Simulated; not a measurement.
Starting structure, 1 VOCl3 a cell, donor, over a top Sb site (InSb, F-43m (No. 216), (1 1 0) face):

```yaml
crystal:
  lattice:
    - [9.25864, 0.00000, 0.00000]
    - [0.00000, 6.54685, 0.00000]
    - [0.00000, 0.00000, 24.92262]
  atoms:
    - { symbol: In, position: [0.25000, 0.50000, 0.32099] }
    - { symbol: In, position: [0.75000, 0.50000, 0.32099] }
    - { symbol: Sb, position: [0.50000, 0.25000, 0.32099] }
    - { symbol: Sb, position: [0.00000, 0.25000, 0.32099] }
    - { symbol: In, position: [0.50000, 0.07291, 0.42605] }
    - { symbol: In, position: [0.00000, 0.07291, 0.42605] }
    - { symbol: Sb, position: [0.75000, 0.81944, 0.40347] }
    - { symbol: Sb, position: [0.25000, 0.81944, 0.40347] }
    - { symbol: In, position: [0.75000, 0.49824, 0.48164] }
    - { symbol: In, position: [0.25000, 0.49824, 0.48164] }
    - { symbol: Sb, position: [0.00000, 0.29964, 0.52354] }
    - { symbol: Sb, position: [0.50000, 0.29964, 0.52354] }
    - { symbol: V, position: [0.00000, 0.29964, 0.68965] }
    - { symbol: O, position: [0.00000, 0.29964, 0.62625] }
    - { symbol: Cl, position: [0.21771, 0.28621, 0.71827] }
    - { symbol: Cl, position: [0.88292, 0.03973, 0.71827] }
    - { symbol: Cl, position: [0.89937, 0.57301, 0.71827] }
```

Computed with an electronic-structure code, DFT PBE+D3(BJ), scalar-relativistic, plane waves, PAW. Cutoff 420 eV; k points 2×3×1 on the computed 17-atom cell (Γ-centred); Gaussian smearing, width 0.10 eV; no spin polarisation. The cell repeats along c with a dipole correction in the vacuum.

Atoms 1, 2, 3, 4 (counted from 1) are held. The cell is fixed. Force threshold 0.04 eV/Å.

Problem. Where does it end?

Solution. The energy falls by 1.288 eV in 58 steps, to:

```xyz
17
Lattice="9.2586 0.0000 0.0000 0.0000 6.5469 0.0000 0.0000 0.0000 24.9226" Properties=species:S:1:pos:R:3 pbc="T T T"
In    2.3147    3.2734    8.0000
In    6.9440    3.2734    8.0000
Sb    4.6293    1.6367    8.0000
Sb    0.0000    1.6367    8.0000
In    4.6104    0.6054   10.6856
In   -0.0047    0.3732   10.5241
Sb    6.8726    5.3593   10.0458
Sb    2.3626    5.3329   10.0579
In    6.9062    3.4777   12.2111
In    2.3924    3.4670   12.2535
Sb   -0.0027    1.9440   12.8358
Sb    4.6539    1.9962   13.1960
V    -0.4639    6.1231   14.4923
O    -1.4297    5.3348   13.4623
Cl    1.7689    5.7916   13.7294
Cl   -0.0204    4.7103   16.1118
Cl   -1.7337    7.5226   15.5970
```

The end is the local minimum or symmetric point that this start leads to. The slab is only 4.6 Å thick, so the energy isn't converged with thickness.

Spin polarisation was left out, and a magnetic state may lie lower.

Wall times: PBE+D3(BJ) cell relaxation (2 atoms), 9.5 s; PBE+D3(BJ) relaxation (2 runs, 12 to 17 atoms), 1.8 to 25 min each. They ran on 4 threads of AMD EPYC 7R43 (Zen 3) or Arm Neoverse V2. Launch command of the longest: `dft run input.yaml --threads 4 --pin off --max-ram 10240MiB --backend cpu --events-out ev --progress --plain --runs-dir out`. The times give a sense of scale, and aren't a controlled comparison. The hosts were shared, and the program was a development build.
